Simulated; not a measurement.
This ZnCdS₂ structure is the end of a relaxation. It was relaxed at this level from a Materials Project cell.

Theory: DFT PBE, scalar-relativistic, plane waves, PAW. Cutoff 420 eV, Γ-centred mesh, Gaussian smearing, no spin polarisation.

```
CELL_PARAMETERS angstrom
3.99406 0.00000 0.00000
0.00000 3.99406 0.00000
0.00000 0.00000 5.74999
ATOMIC_POSITIONS crystal
Zn 0.00000 0.00000 0.50000
Cd 0.50000 0.50000 0.00000
S 0.50000 0.00000 0.27503
S 0.00000 0.50000 0.72497
```

Formation energies are uncorrected and refer to the elements' standard structures at the same level.

Question: What space group does it have?

Answer: P-4m2 (No. 115), with Zn and Cd ordered on zinc blende sites. Conventional cell: a = 3.994 Å, c = 5.750 Å. Zn is surrounded by 4 S at 2.38 Å; Cd is surrounded by 4 S at 2.55 Å; S has 2 Zn at 2.38 Å and 2 Cd at 2.55 Å.

Question: How far does it lie from the elements in energy?

Answer: −0.724 eV/atom. It lies below the elements, which doesn't yet make it stable against other compounds or structures.

Question: Is it a metal?

Answer: No, the gap on the 8×8×6 mesh is 1.37 eV.

The last run used an 8×8×6 mesh (in the run's order of axes) for its 4-atom cell and Gaussian smearing of 0.02 eV. Kohn–Sham gaps at this level usually fall short of measured ones. The reference form of S is held partly by dispersion forces, which this level lacks. A later test with randomly moved atoms came back to the same energy, though modes that don't fit the test's cell weren't probed.

Wall time of the runs with 4 atoms in the input, where recorded: PBE single point, 3.7 s; PBE cell relaxation, 71 s. They ran on one thread of Arm Neoverse V2. Launch command: `dft run input.yaml --threads 1 --pin off --max-ram 2560MiB --backend cpu --events-out ev --progress --plain --runs-dir out`. This isn't a like-for-like benchmark. The hosts were shared, and the program was a development build.
